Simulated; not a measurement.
# ZrCl: a short molecular-dynamics run

What does ZrCl do over 30 steps of 1 fs at constant energy, with velocities drawn for 300 K? The cell is a database structure of 4 atoms, taken as it stands, without a relaxation.

Method: DFT PBE+U, plane waves, PAW, scalar-relativistic, no spin polarisation.

### Step 1. The starting structure

The cell holds 4 atoms (Cl2Zr2): a = 3.378 Å, b = 3.378 Å, c = 9.016 Å, α = 100.80°, β = 100.80°, γ = 60.00°.

Structure file:

```
Cl Zr
1.0
     1.68888    2.92523    0.00000
    -1.68888    2.92523    0.00000
     0.00000   -1.95016    8.80268
Cl Zr
2 2
Direct
  0.37080 0.37080 0.11240
  0.62920 0.62920 0.88760
  0.12760 0.12760 0.38280
  0.87240 0.87240 0.61720
```

### Step 2. Molecular dynamics

input.yaml reads:

```yaml
crystal:
  lattice:
    - [1.68888495, 2.92523455, 0.0]
    - [-1.68888495, 2.92523455, 0.0]
    - [0.0, -1.95015636, 8.802684]
  atoms:
    - { symbol: Cl, position: [0.3708, 0.3708, 0.1124] }
    - { symbol: Cl, position: [0.6292, 0.6292, 0.8876] }
    - { symbol: Zr, position: [0.1276, 0.1276, 0.3828] }
    - { symbol: Zr, position: [0.8724, 0.8724, 0.6172] }
kpoints:
  mp_grid: { grid: [3, 3, 1] }
magnetization:
  spin_polarized: false
scf:
  occupations: { method: gaussian, width: 0.1 }
hamiltonian:
  pseudopotentials: { kind: paw }
  xc: pbe
  hubbard: { sites: [{ species: Zr, l: d, u_eff: 5.0 }], double_counting: amf }
basis:
  ecutwfc: 420
md:
  timestep: 1.0
  n_steps: 30
  ensemble: nve
  temperature: 300.0
  initial_velocities: maxwell_boltzmann
  seed: 10347
```

Started as:

```console
$ dft run input.yaml --threads 2 --pin off --max-ram 2560MiB --backend cpu --events-out ev --progress --plain --runs-dir out
```

The program printed, cut to the lines that bear on the results:

```text
Warning: md: disabling space-group detection — thermal motion breaks the input geometry's symmetry, so no spatial operation reduces the k-mesh or symmetrises the density; time reversal is kept, so that k and −k are solved as one point where they differ and the mesh holds both, and exact [...]
Warning: RAYON_NUM_THREADS=2 ignored (pool sized by the plan → 2); use --threads N
Cl: projections on atomic orbitals take those of the free atom [Ne] 3s2 3p5, of charge +0.00 (hamiltonian.pseudopotentials.projection_atoms); the dataset's partial waves leave at most 2.1e-7 of an orbital's norm unspanned inside its sphere
Zr: projections on atomic orbitals take those of the free atom [Ar 3d10] 4s2 4p6 4d2 5s2, of charge +0.00 (hamiltonian.pseudopotentials.projection_atoms); the dataset's partial waves leave at most 4.4e-6 of an orbital's norm unspanned inside its sphere
[...]
Pseudopotentials: kind: paw
Pseudopotential: Cl, paw, valence charge 7, recommended cutoff 420 eV (normal), Cl.paw
Pseudopotential: Zr, paw, valence charge 12, recommended cutoff 420 eV (normal), Zr.paw
Functional definition: PBE
[...]
Crystal: 4 atoms, lattice volume = 86.977 Å³
Basis set: ecut = 420 eV, 1721 PW (Γ), exchange–correlation on 48×48×128 points (8 copies of the dense FFT grid, shifted against one another)
Bands: 23, of which v1, the nominal top of the filled ones, is band 19 counted from 1 (18 counted from 0)
Symmetry: 1 space group operations
k-points: 5 of 9 (time reversal used)
[...]
SCF iter   1: F=—  HF=-10581.607784 eV  |F-HF|=—  |Δ(HF+E_count)|=         —  Δρ=3.45e-1  dr2=9.99e2  ethr=3.10e-3  ⟨swp⟩=6.2  Hψ=547  notcnv=0
[...]
The SCF converged. Along the directions that its mixing steps explored, a Ritz value of the dielectric operator 1 − χ₀K read negative at each of the last 4 readings (its real part and the size of its imaginary part sum to between -0.086 and -0.070).
[...]
md step     0: t =     0.00 fs  T =   300.0 K  F+E_penalty+E_count = -10528.61363865 eV  E_kin = 0.116334 eV  conserved = -10528.49730466 eV  (50 SCF iters)
[...]
SCF iter   8: F=—  HF=-10528.616338 eV  |F-HF|=—  |Δ(HF+E_count)|=   2.17e-6  Δρ=2.45e-5  dr2=3.94e-7  ethr=8.61e-10  ⟨swp⟩=2.6  Hψ=210  notcnv=0
```

Caution: the run may have ended on a state that is not the lowest.

### Step 3. The output, continued

Output, continued, cut to the lines that bear on the results:

```text
SCF iter   9: F=—  HF=-10528.616341 eV  |F-HF|=—  |Δ(HF+E_count)|=   2.55e-6  Δρ=2.51e-5  dr2=4.02e-7  ethr=8.61e-10  ⟨swp⟩=2.2  Hψ=212  notcnv=0
[...]
The SCF converged. Along the directions that its mixing steps explored, a Ritz value of the dielectric operator 1 − χ₀K read negative at each of the last 4 readings (its real part and the size of its imaginary part sum to between -0.083 and -0.080).
[...]
md step     1: t =     1.00 fs  T =   307.0 K  F+E_penalty+E_count = -10528.61634031 eV  E_kin = 0.119030 eV  conserved = -10528.49731060 eV  (20 SCF iters)
[...]
md step     8: t =     8.00 fs  T =  1523.6 K  F+E_penalty+E_count = -10529.08845825 eV  E_kin = 0.590808 eV  conserved = -10528.49764980 eV  (7 SCF iters)
[...]
md step    15: t =    15.00 fs  T =  4203.3 K  F+E_penalty+E_count = -10530.12832854 eV  E_kin = 1.629950 eV  conserved = -10528.49837834 eV  (15 SCF iters)
[...]
NSCF: frozen V_eff on 5 k-points
[...]
SCF converged after 11 iterations
Free energy (F): -10531.698775 eV
[...]
E sigma→0 (E₀):  -10531.692507 eV
Entropy (-TS):   -0.012538 eV (-3.134 meV/atom)
Fermi energy:    10.682504 eV
[...]
DFT+U double counting: amf (around mean field; hamiltonian.hubbard.double_counting)
--- Forces (eV/Å), atoms counted from 1 ---
  atom   1  Cl    -0.52676623     0.40516362    -0.06276473
  atom   2  Cl     0.07154033    -0.47491097    -0.23713716
  atom   3  Zr     0.47754466    -0.39573798     0.91407219
  atom   4  Zr    -0.02238217     0.46553147    -0.61441862
[...]
--- Band table (eV; the first three rows and the last of 5) ---
[... band rows left out ...]
[...]
Occupation matrices written to <dir>
--- MD trajectory: 30 steps, t = 0.0 → 30.0 fs ---
  final state: T = 8249.1 K   F+E_penalty+E_count = -10531.69877539 eV   E_kin = 3.198829 eV
  conserved energy: peak-to-peak 2.642e-3 eV (6.604e-4 eV/atom) over 30.0 fs
```

Run time: 48 s. Hardware: 2 threads of Arm Neoverse V1, shared host; peak memory 0.33 GiB.

### Step 4. What the atoms did

The trajectory, every 2 steps (energies from step 0); msd is the mean square displacement from the start, the centre of mass held:

```tsv
time (fs)	T (K)	potential energy change (meV/atom)	total energy change (meV/atom)	msd Cl (Å²)	msd Zr (Å²)
0.0	300	0.0	0.00	0.000	0.000
2.0	358	-5.6	-0.01	0.000	0.000
4.0	589	-28.0	-0.02	0.000	0.000
6.0	983	-66.2	-0.05	0.001	0.000
8.0	1524	-118.7	-0.09	0.001	0.001
10.0	2189	-183.3	-0.13	0.003	0.002
12.0	2951	-257.2	-0.18	0.005	0.004
14.0	3778	-337.4	-0.24	0.009	0.006
16.0	4631	-420.1	-0.30	0.015	0.009
18.0	5471	-501.7	-0.36	0.024	0.013
20.0	6257	-578.0	-0.43	0.037	0.019
22.0	6949	-645.1	-0.49	0.053	0.025
24.0	7509	-699.4	-0.53	0.073	0.033
26.0	7905	-737.9	-0.59	0.098	0.042
28.0	8224	-768.8	-0.63	0.128	0.052
30.0	8249	-771.3	-0.66	0.162	0.063
```

time (fs), T (K) and a bar:
```
      0.0        300 
      1.0        307 
      3.0        452 #
      4.0        589 #
      5.0        766 ##
      7.0       1236 ####
      8.0       1524 #####
      9.0       1842 ######
     10.0       2189 #######
     12.0       2951 ##########
     13.0       3359 ############
     14.0       3778 #############
     16.0       4631 ################
     17.0       5055 ##################
     18.0       5471 ###################
     20.0       6257 ######################
     21.0       6618 ########################
     22.0       6949 #########################
     23.0       7248 ##########################
     25.0       7730 ############################
     26.0       7905 #############################
     27.0       8032 #############################
     29.0       8266 ##############################
     30.0       8249 ##############################
```

### Step 5. Frames from the trajectory

Positions (Å) and forces (eV/Å):

```xyz
4
Lattice="1.689 2.925 0.000 -1.689 2.925 0.000 0.000 -1.950 8.803" Properties=species:S:1:pos:R:3:forces:R:3 pbc="T T T" time_fs=4.0 T=589 dE=-0.1121
Cl    0.016    1.941    0.991   -0.010    0.026    4.286
Cl   -0.003    1.959    7.815    0.007   -0.027   -4.296
Zr   -0.005    0.006    3.360    0.002    0.074   -5.635
Zr    0.000    3.894    5.442    0.001   -0.074    5.645
4
Lattice="1.689 2.925 0.000 -1.689 2.925 0.000 0.000 -1.950 8.803" Properties=species:S:1:pos:R:3:forces:R:3 pbc="T T T" time_fs=8.0 T=1524 dE=-0.4748
Cl    0.033    1.932    1.011   -0.029    0.051    4.134
Cl   -0.006    1.969    7.797    0.025   -0.053   -4.159
Zr   -0.011    0.013    3.340    0.012    0.012   -5.111
Zr    0.001    3.887    5.460   -0.007   -0.010    5.136
4
Lattice="1.689 2.925 0.000 -1.689 2.925 0.000 0.000 -1.950 8.803" Properties=species:S:1:pos:R:3:forces:R:3 pbc="T T T" time_fs=11.0 T=2560 dE=-0.8770
Cl    0.045    1.925    1.038   -0.049    0.069    3.915
Cl   -0.008    1.975    7.772    0.034   -0.071   -3.951
Zr   -0.015    0.018    3.320    0.026   -0.035   -4.556
Zr    0.001    3.882    5.480   -0.011    0.037    4.592
4
Lattice="1.689 2.925 0.000 -1.689 2.925 0.000 0.000 -1.950 8.803" Properties=species:S:1:pos:R:3:forces:R:3 pbc="T T T" time_fs=15.0 T=4203 dE=-1.5147
Cl    0.061    1.917    1.089   -0.082    0.090    3.463
Cl   -0.011    1.984    7.724    0.043   -0.092   -3.513
Zr   -0.020    0.024    3.286    0.056   -0.095   -3.623
Zr    0.001    3.876    5.513   -0.017    0.096    3.672
4
Lattice="1.689 2.925 0.000 -1.689 2.925 0.000 0.000 -1.950 8.803" Properties=species:S:1:pos:R:3:forces:R:3 pbc="T T T" time_fs=19.0 T=5874 dE=-2.1629
Cl    0.077    1.908    1.155   -0.127    0.119    2.808
Cl   -0.014    1.992    7.661    0.043   -0.114   -2.876
Zr   -0.026    0.031    3.246    0.101   -0.158   -2.505
Zr    0.001    3.869    5.552   -0.018    0.153    2.574
4
Lattice="1.689 2.925 0.000 -1.689 2.925 0.000 0.000 -1.950 8.803" Properties=species:S:1:pos:R:3:forces:R:3 pbc="T T T" time_fs=22.0 T=6949 dE=-2.5804
Cl    0.088    1.903    1.212   -0.173    0.156    2.168
Cl   -0.016    1.998    7.605    0.042   -0.144   -2.275
Zr   -0.029    0.035    3.213    0.147   -0.215   -1.573
Zr    0.001    3.865    5.584   -0.016    0.203    1.680
4
Lattice="1.689 2.925 0.000 -1.689 2.925 0.000 0.000 -1.950 8.803" Properties=species:S:1:pos:R:3:forces:R:3 pbc="T T T" time_fs=26.0 T=7905 dE=-2.9515
Cl    0.103    1.896    1.297   -0.226    0.236    1.086
Cl   -0.018    2.005    7.522    0.058   -0.267   -1.347
Zr   -0.034    0.041    3.167    0.162   -0.318   -0.244
Zr    0.001    3.859    5.629    0.006    0.348    0.505
4
Lattice="1.689 2.925 0.000 -1.689 2.925 0.000 0.000 -1.950 8.803" Properties=species:S:1:pos:R:3:forces:R:3 pbc="T T T" time_fs=30.0 T=8249 dE=-3.0851
Cl    0.116    1.890    1.386   -0.527    0.405   -0.063
Cl   -0.020    2.011    7.433    0.072   -0.475   -0.237
Zr   -0.039    0.046    3.120    0.478   -0.396    0.914
Zr    0.002    3.854    5.676   -0.022    0.466   -0.614
```

### Step 6. Outcome

| quantity | value |
| --- | --- |
| length | 30 steps of 1 fs |
| temperature, first and last step | 300 and 8249 K |
| temperature, second half | mean 6764 K, from 4203 to 8266 K |
| potential energy, second half | -627 meV/atom from the start |
| largest change of the total energy | 0.66 meV/atom |
| mean square displacement, second half | Cl 0.069, Zr 0.030 Å² |

What this shows: The temperature starts at 300 K and averages 6764 K in the second half, where it ranges from 4203 to 8266 K; the start was no minimum (force components up to 5.9 eV/Å), and the potential energy that it sheds (627 meV/atom) turns into motion. The total energy strays from its start by at most 0.66 meV/atom, 0.2 % of the mean kinetic energy, which is good for a step of 1 fs. No atom gets farther than 0.42 Å from its start, with the drift of the whole removed, against a typical distance of 2.8 Å between sites at the start. Settings off the usual here: kpoints.mp_grid.grid, hamiltonian.hubbard; they were drawn at random, not all are sound, and the numbers needn't be the system's own. 30 fs on 4 atoms is far too short and small for converged averages. The k-mesh is coarse for this cell.
